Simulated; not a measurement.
**MgZnO2: the cell at several levels of theory**

The task here is to estimate one member of a computed series from the others.

The runs shown are made with an electronic-structure code. PAW datasets, plane waves, zero pressure. Calculated at 0 K for a non-magnetic cell.

### The structure to begin with

It is trigonal, R-3m (No. 166); conventional cell a = 3.044 Å, c = 14.839 Å, 9.92 Å³ an atom. Near Mg stand 6 O at 2.12 Å; near Zn stand 6 O at 2.17 Å; near O stand 3 Mg at 2.12 Å and 3 Zn at 2.17 Å.

As a file:

```cif
data_structure
_symmetry_space_group_name_H-M 'R-3m:H'
_symmetry_Int_Tables_number 166
_cell_length_a 3.0436
_cell_length_b 3.0436
_cell_length_c 14.8394
_cell_angle_alpha 90.000
_cell_angle_beta 90.000
_cell_angle_gamma 120.000
_cell_volume 119.05
loop_
_atom_site_label
_atom_site_type_symbol
_atom_site_symmetry_multiplicity
_atom_site_Wyckoff_symbol
_atom_site_fract_x
_atom_site_fract_y
_atom_site_fract_z
_atom_site_occupancy
Mg1 Mg 3 a 0.00000 0.00000 0.00000 1
Zn1 Zn 3 b 0.33333 0.66667 0.16667 1
O1 O 6 c 0.00000 0.00000 0.25291 1
```

Set-up of the first run:

The input, input.yaml:

```yaml
crystal:
  lattice:
    - [1.5218139929, 0.8786197184, 4.9464700837]
    - [-1.5218139929, 0.8786197184, 4.9464700837]
    - [0.0, -1.7572394369, 4.9464700837]
  atoms:
    - { symbol: Mg, position: [0.0, 0.0, 0.0] }
    - { symbol: Zn, position: [0.5, 0.5, 0.5] }
    - { symbol: O, position: [0.252913, 0.252913, 0.252913] }
    - { symbol: O, position: [0.747087, 0.747087, 0.747087] }
kpoints:
  mp_grid: { grid: [8, 8, 8] }
hamiltonian:
  xc: pbe
scf:
  occupations: { method: fermi_dirac, width: 0.02 }
relax:
  f_tol: 0.005
  cell: {}
```

Command:

```bash
> dft run input.yaml --threads 2 --pin off --max-ram 2211MiB --backend cpu --events-out ev --progress --plain --runs-dir out
```

Steps of the session up to this table: Relaxation with PBE; Relaxing with r2SCAN; Relaxation with PBEsol; Relaxation with LDA; Relaxation with HSE06.

One of the session's tables, all rows but one given; the rest of the session is left out.

```
 level  a (Å)   c (Å)  volume (Å³/atom)
   PBE      ?       ?                 ?
r2SCAN  3.001  14.625             9.504
PBEsol  3.006  14.609             9.525
   LDA  2.968  14.420             9.170
 HSE06  3.001  14.639             9.515
```

Q: Estimate the row for PBE from the others.

The run gave: a (Å): 3.042; c (Å): 14.805; volume (Å³/atom): 9.885. In the column «a (Å)» it is the highest.

LDA gives the smallest cell and PBE the largest; they differ by 7.8 % in volume, a mean of 2.5 % in length. The meshes differ: PBE 8×8×8, r2SCAN 8×8×8, PBEsol 8×8×8, LDA 8×8×8, HSE06 6×6×6.

Wall-clock times with 4 atoms in the input: PBE relaxation, 3.1 s; PBEsol relaxation, 3.5 s; LDA relaxation, 4.8 s; r2SCAN relaxation, 5.5 s; HSE06 relaxation, 60 s. They ran on 2 threads of AMD EPYC 9R45 (Zen 5). The times give a sense of scale, and aren't a controlled comparison. The hosts were shared, so the times are rough. The program was a development build.
